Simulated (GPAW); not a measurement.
PbO (Litharge) in GPAW: convergence with response cutoff (eV)

Input of the first run (response cutoff (eV) 10); the others differ in this setting and in those tied to it:

File run.py:

```python
import numpy as np
from ase.dft.bandgap import bandgap
from ase.io import read, write
from gpaw import GPAW, PW
from gpaw.response.df import DielectricFunction

atoms = read('PbO.cif')

calc = GPAW(mode=PW(600),
            xc='PBE',
            kpts={'size': (6, 6, 5), 'gamma': True},
            occupations={'name': 'fermi-dirac', 'width': 0.001},
            nbands=33,
            convergence={'density': 1e-06},
            maxiter=150,
            txt='gpaw.txt')
atoms.calc = calc
energy = atoms.get_potential_energy()
calc.write('gs.gpw')
write('result.traj', atoms)
print(f'Energy: {energy:.6f} eV')
print('Fermi level:', round(calc.get_fermi_level(), 4), 'eV')
print(f'Gap: {bandgap(calc)[0]:.4f} eV, direct: {bandgap(calc, direct=True)[0]:.4f} eV')

for size in [(4, 4, 3)]:
    name = 'x'.join(str(n) for n in size)
    dense = calc.fixed_density(kpts={'size': size, 'gamma': True},
                               nbands=74, convergence={'bands': 68, 'eigenstates': 1e-7},
                               update_fermi_level=True, txt=f'dense-{name}.txt')
    dense.write(f'{name}.gpw', mode='all')
    df = DielectricFunction(f'{name}.gpw', frequencies=np.array([0.0]), hilbert=False, eta=0.001,
                            ecut=10, nbands=68, intraband=False, txt=f'df-{name}.txt')
    for xc in ['RPA']:
        for direction in ['x', 'y', 'z', [0, 1, 1], [1, 0, 1], [1, 1, 0]]:
            e0, e = df.get_macroscopic_dielectric_constant(xc=xc, direction=direction)
            print(f'{name} {xc} {direction}: {e0:.4f} without, {e:.4f} with local fields')
```

Contents of PbO.cif:

```cif
data_PbO
_cell_length_a 3.99000000
_cell_length_b 3.99000000
_cell_length_c 5.01000000
_cell_angle_alpha 90.00000000
_cell_angle_beta 90.00000000
_cell_angle_gamma 90.00000000
_space_group_name_H-M_alt 'P4/nmm'
_space_group_name_Hall 'P 4ab 2ab -1ab'
_space_group_IT_number 129
loop_
_space_group_symop_operation_xyz
'x,y,z'
'-y+1/2,x+1/2,z'
'-x,-y,z'
'y+1/2,-x+1/2,z'
'x+1/2,-y+1/2,-z'
'-y,-x,-z'
'-x+1/2,y+1/2,-z'
'y,x,-z'
'-x+1/2,-y+1/2,-z'
'y,-x,-z'
'x+1/2,y+1/2,-z'
'-y,x,-z'
'-x,y,z'
'y+1/2,x+1/2,z'
'x,-y,z'
'-y+1/2,-x+1/2,z'
loop_
_atom_site_label
_atom_site_type_symbol
_atom_site_symmetry_multiplicity
_atom_site_Wyckoff_symbol
_atom_site_fract_x
_atom_site_fract_y
_atom_site_fract_z
_atom_site_occupancy
Pb1 Pb 2 c 0.5000000000 0.0000000000 0.7600000000 1
O1 O 2 a 0.5000000000 0.5000000000 0.0000000000 1
```

Potentials or basis: GPAW PAW data sets (gpaw-data 1.2.1), pw.

Run with:

```bash
$ OMP_NUM_THREADS=1 python run.py
```

Hardware: 1 thread of Arm Neoverse V1, on a shared host.

Q: The values tried are 10, 20, 30, 50, 80, 120, 160, loosest first. From which on does the dielectric constant stay within 0.05 of the tightest run that finished?

A: From 120 on.

```
response cutoff (eV)  dielectric constant  SCF cycles  CPU time (s)  peak memory (GiB)
                  10                7.135          13           170               0.41
                  20                6.725          13           170               0.41
                  30                6.557          13           170               0.41
                  50                6.529          13           160               0.42
                  80                6.494          13           180               0.42
                 120                6.421          13           180               0.43
                 160                6.391          13           180               0.44
```

The tightest run that finished is the yardstick and may itself not be fully converged.

Caveat, for the tightest run too: the k mesh is coarse; the long-wavelength limit can be off by a per cent or two; spin-orbit coupling is left out, which as a rule narrows the gap of such compounds by several tenths of an eV; an odd mesh through Γ misses points on the zone boundary, where band edges often lie.
